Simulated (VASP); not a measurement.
The system is Mo2C.

```
Mo C
1.0
     4.73500    0.00000    0.00000
     0.00000    6.02500    0.00000
     0.00000    0.00000    5.21000
Mo C
8 4
Cartesian
  1.1601 0.7531 0.4324
  1.2074 2.2594 3.0374
  3.5276 2.2594 4.7776
  3.5749 0.7531 2.1726
  3.5749 5.2719 4.7776
  3.5276 3.7656 2.1726
  1.2074 3.7656 0.4324
  1.1601 5.2719 3.0374
  0.0000 2.2594 1.3025
  2.3675 0.7531 3.9075
  0.0000 3.7656 3.9075
  2.3675 5.2719 1.3025
```

```yaml
Program: VASP 6.6.1
Task: relaxation of cell and atoms
Functional: PBEsol
Potentials_or_basis: VASP PAW PBE potentials, release 64 (Mo_sv, C)
Cutoff: 600 eV
k_mesh: 6 × 5 × 6
Occupations: gaussian, width 0.1 eV
Spin: no spin polarisation
```

At the start: pressure -4.5 GPa; volume 12.39 Å³/atom.

Task: Where does the relaxation end?

Result: Over 14 steps the energy falls by 7.5 meV/atom and the volume is 12.21 Å³/atom (-1.4 %); space group Pbcn (No. 60, to 0.05 Å).

Step by step:
| step | energy change (eV) | largest force (eV/Å) | pressure (GPa) | volume (Å³) |
| --- | --- | --- | --- | --- |
| 1 | 0.0000 | 0.5746 | -4.51 | 148.63 |
| 2 | 0.1701 | 0.6639 | 13.48 | 141.25 |
| 3 | -0.0708 | 0.2453 | 1.35 | 145.94 |
| 4 | -0.0789 | 0.1993 | -1.07 | 147.12 |
| 5 | -0.0840 | 0.1211 | -0.17 | 146.66 |
| 6 | -0.0879 | 0.0626 | -0.07 | 146.59 |
| 7 | -0.0893 | 0.0254 | 0.05 | 146.52 |
| 8 | -0.0897 | 0.0113 | -0.12 | 146.58 |
| 9 | -0.0897 | 0.0126 | -0.11 | 146.57 |
| 10 | -0.0897 | 0.0085 | 0.21 | 146.42 |
| 11 | -0.0897 | 0.0093 | 0.07 | 146.49 |
| 12 | -0.0898 | 0.0047 | 0.00 | 146.51 |
| 13 | -0.0898 | 0.0047 | 0.00 | 146.51 |
| 14 | -0.0898 | 0.0022 | 0.00 | 146.51 |

Final structure:
```
Mo C
1.0
     4.71540    0.00000    0.00000
     0.00000    6.00094    0.00000
     0.00000    0.00000    5.17760
Mo C
8 4
Direct
  0.24570 0.12241 0.07952
  0.25430 0.37759 0.57952
  0.74570 0.37759 0.92048
  0.75430 0.12241 0.42048
  0.75430 0.87759 0.92048
  0.74570 0.62241 0.42048
  0.25430 0.62241 0.07952
  0.24570 0.87759 0.57952
  0.00000 0.37732 0.25000
  0.50000 0.12268 0.75000
  0.00000 0.62268 0.75000
  0.50000 0.87732 0.25000
```

Caveat: the PAW data sets were made with another functional, which shifts forces and pressure a little.

The PBEsol cell relaxation behind this (12 atoms in its input) needed 98 min (wall time) on one MPI rank of Intel Xeon Platinum 8259CL (Skylake/Cascade Lake). Launch command: `mpirun -np 1 vasp_std > vasp.out`. The host was shared, so the time is rough.
